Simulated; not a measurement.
## One atom moved over a plane in Al$_{2}$O$_{3}$

Level of theory: DFT LDA, scalar-relativistic, plane waves, PAW. Cutoff 420 eV, Γ-centred 12×12×4 k-points, Gaussian smearing of 0.05 eV. No spin polarisation. Energies are free energies at this smearing, counted from the undisturbed cell; pressure is positive in compression.

The starting cell (as given, not relaxed at this level; it stands at -7.0 GPa; this form isn't the usual structure):

```
Al O
1.0
     2.88432    0.00000    0.00000
    -1.44216    2.49790    0.00000
     0.00000    0.00000    9.33675
Al O
2 3
Direct
  0.00000 0.00000 0.14999
  0.00000 0.00000 0.85001
  0.33333 0.66667 0.22232
  0.66667 0.33333 0.00000
  0.33333 0.66667 0.77768
```

The cell holds layers and no dispersion correction was added, so their binding is poorly described.

Atom 4 (O) is moved by p along (0.707, 0.707, 0.000) and q along (0.000, 0.000, 1.000) (Å), all else fixed. Points are written (p, q).

Energy above the undisturbed cell in eV/cell (a dash: not computed):

```csv
p \ q,-0.300,-0.150,0.000,0.150,0.300
-0.300,0.98,0.32,0.10,0.32,0.98
-0.150,0.78,0.22,0.03,0.22,0.78
0.000,0.72,0.18,0.00,0.18,0.72
0.150,0.78,0.22,0.03,0.22,0.78
0.300,0.96,0.34,0.13,0.34,0.96
```

Pressure in GPa:

```csv
p \ q,-0.300,-0.150,0.000,0.150,0.300
-0.300,-1.0,-4.1,-5.2,-4.1,-1.0
-0.150,-3.0,-5.7,-6.5,-5.7,-3.0
0.000,-3.6,-6.1,-7.0,-6.1,-3.6
0.150,-3.1,-5.7,-6.6,-5.7,-3.1
0.300,-1.7,-4.6,-5.6,-4.6,-1.7
```

Gap on the k-mesh in eV:

```
 p \ q  -0.300  -0.150  0.000  0.150  0.300
-0.300    2.64    3.93   4.68   3.93   2.64
-0.150    2.72    4.02   4.74   4.02   2.72
 0.000    2.76    4.05   4.76   4.05   2.76
 0.150    2.72    4.01   4.73   4.01   2.72
 0.300    2.63    3.91   4.65   3.91   2.63
```

Timing: 15 of the runs behind this (LDA single point; inputs of 5 atoms) needed 15 to 69 s of wall time each (median 57 s), on one thread of Intel Xeon at 2.5 GHz (Skylake/Cascade Lake). Launch command: `dft run input.yaml --threads 1 --pin off --max-ram 2560MiB --backend cpu --events-out ev --progress --plain --runs-dir out`. The hosts were shared, so the times are rough. The program was a development build.
